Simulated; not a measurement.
Input and command of a plane-wave DFT calculation:

```yaml
crystal:
  lattice:
    - [2.6928424585, 0.0, 0.0]
    - [-1.3464212292, 4.9558541076, 0.0]
    - [0.0, 0.0, 26.2934193069]
  atoms:
    - { symbol: Be, position: [0.8790980846, 0.7581961691, 0.3232748051] }
    - { symbol: Be, position: [0.1475509954, 0.2951019908, 0.3363182021] }
    - { symbol: O, position: [0.7320549412, 0.4641098823, 0.3528359892] }
    - { symbol: O, position: [0.0005078521, 0.0010157041, 0.3658793863] }
    - { symbol: Be, position: [0.4898155498, 0.9796310995, 0.4015351879] }
    - { symbol: Be, position: [0.7582684606, 0.5165369213, 0.414578585] }
    - { symbol: O, position: [0.3427724064, 0.6855448127, 0.431096372] }
    - { symbol: O, position: [0.6112253173, 0.2224506345, 0.4441397692] }
    - { symbol: Be, position: [0.0989351118, 0.1978907242, 0.4828190608] }
    - { symbol: Be, position: [0.3687140784, 0.7374243297, 0.4971437082] }
    - { symbol: O, position: [0.9519583563, 0.903905307, 0.5077762169] }
    - { symbol: O, position: [0.2211375607, 0.4422689271, 0.5226879335] }
    - { symbol: Be, position: [0.7067370881, 0.4134751373, 0.5616937603] }
    - { symbol: Be, position: [0.9784747128, 0.9568663434, 0.5796945199] }
    - { symbol: O, position: [0.55891359, 0.1177552399, 0.5837769518] }
    - { symbol: O, position: [0.8293097617, 0.658682155, 0.5999587193] }
    - { symbol: C, position: [0.8293097617, 0.908682155, 0.6433155755], spin: 2.0 }
basis:
  ecutwfc: 420
kpoints:
  mp_grid: { grid: [10, 6, 1] }
hamiltonian:
  xc: pbesol
scf:
  occupations: { method: gaussian, width: 0.05 }
output:
  forces: true
  eigenvalues: true
  populations: true
  write_density: true
  write_potential: true
  elf: true
  volumetric_format: npy
magnetization:
  spin_polarized: true
relax:
  adjacent_minimum: "off"
  f_tol: 0.02
  max_steps: 25
  constraints:
    - { sites: [0, 1, 2, 3, 4, 5, 6, 7, 8, 9, 10, 11, 12, 13, 14, 15] }
    - { site: 16, fix: xy }
efield:
  axis: 3
  dipole_correction: true
  ramp_width: 0.04
```

```bash
dft run input.yaml --threads 4 --pin off --max-ram 10240MiB --backend cpu --events-out ev --progress --plain --runs-dir out
```

Processor: Arm Neoverse V2, 4 threads, on a host shared with other jobs.

Task: Estimate time, memory and problem size.

Result: About 6.3 min on 4 threads of Arm Neoverse V2, on a shared host, peak memory 2.4 GiB. It solves 52 bands at 32 k points (the mesh reduced by the symmetry that the task leaves, which can be less than the crystal's) with about 6911 plane waves, in 74 SCF iterations over 4 ionic steps.
